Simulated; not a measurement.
Ti2H2Pd: what symmetry allows forces and stress to be

```
CELL_PARAMETERS angstrom
-1.48904 1.61063 6.55793
1.48904 -1.35998 6.50075
1.48904 1.35998 -6.50075
ATOMIC_POSITIONS crystal
Ti 0.68072 0.65666 0.02406
Ti 0.27911 0.34382 0.93529
H 0.20951 0.19914 0.01037
H 0.85607 0.83382 0.02225
Pd 0.97459 0.96656 0.00803
```

All numbers below come from an electronic-structure code, DFT PBE, scalar-relativistic, plane waves, PAW.

Cutoff 420 eV; k points 14×14×14 on the computed 5-atom cell (Γ-centred); Gaussian smearing, width 0.10 eV; no spin polarisation.

This distorted cell has space group Cm, with 2 operations.

Q: Without a calculation: in which directions can each atom feel a force?

A: A force must be left unchanged by every operation that keeps its atom in place, so it lies in the space that those operations leave fixed. Atoms that the group maps onto each other feel forces of one size.
| atom | site symmetry | operations at the site | equivalent to atom | allowed force (Cartesian) |
| --- | --- | --- | --- | --- |
| Ti1 | m | 2 | 1 | in the plane normal to (1.00, 0.00, 0.00) |
| Ti2 | m | 2 | 2 | in the plane normal to (1.00, 0.00, 0.00) |
| H3 | m | 2 | 3 | in the plane normal to (1.00, 0.00, 0.00) |
| H4 | m | 2 | 4 | in the plane normal to (1.00, 0.00, 0.00) |
| Pd5 | m | 2 | 5 | in the plane normal to (1.00, 0.00, 0.00) |

That leaves 10 independent force components of 15, tied by 2 conditions that the forces sum to zero, so 8 remain. A relaxation in this cell that keeps the symmetry moves the atoms in these directions alone.

Q: And the stress tensor?

A: It must be invariant under the point group, which leaves 4 independent components: xz, xy vanish.

Q: Do the computed values obey this?

A: Yes. Forces (eV/Å):
```
Ti1  0.000 -0.167  0.343
Ti2  0.000  1.735 -1.251
H3   0.000 -0.043 -0.629
H4   0.000 -0.610 -1.198
Pd5  0.000 -0.914  2.734
```

Stress (GPa, compression positive, xx yy zz yz xz xy): -3.45 -5.90 -3.50 -4.18 0.00 0.00. The program imposes the same operations on density, forces and stress, so this confirms the analysis and is no independent test of the calculation.

Run time: the PBE single point behind this (5 atoms in its input) took 69 s on one thread (processor not recorded). The program was a development build.
